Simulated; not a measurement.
## Ca₂BN₂Cl: Quadrupolar parameters

The cell is a computed structure from the Materials Project (it need not be an observed phase).

Space group Pnma (No. 62); a = 11.7307, b = 3.9204, c = 9.0446 Å.

```
site  Wyckoff  site symmetry       x       y       z
 Ca1       4c            .m.  0.5902  0.2500  0.8916
 Ca5       4c            .m.  0.8297  0.7500  0.9493
   B       4c            .m.  0.1655  0.7500  0.3182
 N13       4c            .m.  0.7129  0.7500  0.3165
 N16       4c            .m.  0.1224  0.7500  0.4572
  Cl       4c            .m.  0.0612  0.7500  0.8474
```

One atom of each set is listed.

The numbers come from a DFT calculation (PBE, plane waves and PAW, scalar-relativistic, 420 eV cutoff, Γ-centred 3×7×3 k-points, Fermi–Dirac smearing 0.02 eV).

Conventions: |V_zz| ≥ |V_yy| ≥ |V_xx|, η = (V_xx − V_yy)/V_zz, C_Q = eQV_zz/h. ν_Q = 3|C_Q|/[2I(2I − 1)].

43Ca: I = 7/2, Q = -40.80 mb; ¹¹B: I = 3/2, Q = 40.59 mb; ¹⁴N: I = 1, Q = 20.44 mb; 35Cl: I = 3/2, Q = -81.12 mb. Nuclear quadrupole moments: year-2017 set (Pyykkö).

```tsv
site	atoms	first shell	C_Q (MHz)	η	ν_Q (MHz)
Ca1	4	4 N at 2.41–2.56 Å, 2 Cl at 2.94 Å	-3.05	0.78	0.218
Ca5	4	3 N at 2.35–2.57 Å, 3 Cl at 2.87–2.98 Å; also 1 B at 2.85 Å	3.32	0.39	0.237
B	4	2 N at 1.34–1.35 Å, angle 177°; also 4 Ca at 2.85–3.11 Å	-3.35	0.03	1.68
N13	4	1 B at 1.34 Å; also 3 Ca at 2.35–2.41 Å	0.425	0.27	0.638
N16	4	1 B at 1.35 Å; also 4 Ca at 2.42–2.57 Å	0.308	0.23	0.462
Cl	4	5 Ca at 2.87–2.98 Å	3.36	0.52	1.68
```

At B V_zz points along the line of its two bonds (within 1°).

The run behind this (24 atoms in its input) took 41 s (wall time) on one thread of Intel Xeon 6975P-C (Granite Rapids). Command: `dft run input.yaml --threads 1 --pin off --max-ram 2560MiB --backend cpu --events-out ev --progress --plain --runs-dir out`. The host was shared, and the program was a development build.
